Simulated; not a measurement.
## Ca₂Ta₂O₆F: field gradients at two levels of theory

Cell: a computed structure from the Materials Project (it need not be an observed phase), taken as it stands.

Space group Fd-3m:1 (No. 227); a = 10.4041 Å.

```csv
site,Wyckoff,site symmetry,x,y,z
Ca,16d,.-3m,0.3750,0.3750,0.6250
Ta,16c,.-3m,0.3750,0.3750,0.1250
O,48f,2.mm,0.5000,0.5000,0.7902
F,8b,-43m,0.2500,0.2500,0.7500
```

One atom of each set is listed; the run and its k-mesh use a cell of 22 atoms with edges of 7.36, 7.36, 7.36 Å.

First run. Computed with an electronic-structure code: DFT, PBE, plane waves and PAW, scalar-relativistic, 420 eV cutoff, Γ-centred 5×5×5 k-points, Fermi–Dirac smearing 0.05 eV.

```json
{"site": "Ca", "V_zz (10²¹ V/m²)": "-0.66", "η": "0.00"}
{"site": "Ta", "V_zz (10²¹ V/m²)": "19.92", "η": "0.00"}
{"site": "O", "V_zz (10²¹ V/m²)": "0.98", "η": "0.65"}
```

Second run. The same atoms and settings, except that the functional is r2SCAN, the cutoff is 500 eV and the mesh is 6×6×6.

(1) What does the second run give?

Results:

(1) 

```
site   V_zz     η  change of V_zz
  Ca  -0.71  0.00           -0.05
  Ta   20.1  0.00           +0.19
   O   1.09  0.77           +0.11
```

The largest change of V_zz is on Ta, from 19.92 to 20.1. In per cent, |V_zz| changes by +1 on Ta (all sites that start above 2). Sites without a gradient aren't listed.

Without spin–orbit coupling the gradients at and beside Ta can be off by some per cent, at some sites by more. With these PAW files V_zz is typically within 2 to 3 % of all-electron values, but misses above 10 % occur on Ta.
For the second run: At this cell the r2SCAN pressure is -5 GPa, so with r2SCAN the cell would shrink if it were relaxed. The entry's cell may itself be off.

Cost: of two timed runs behind this (inputs of 22 atoms), the shorter needed 40 s of wall time and the longer 2.2 min, on one thread of Arm Neoverse V1. Launch command: `dft run input.yaml --threads 1 --pin off --max-ram 2560MiB --backend cpu --events-out ev --progress --plain --runs-dir out`. The hosts were shared, so the times are rough. The program was a development build.
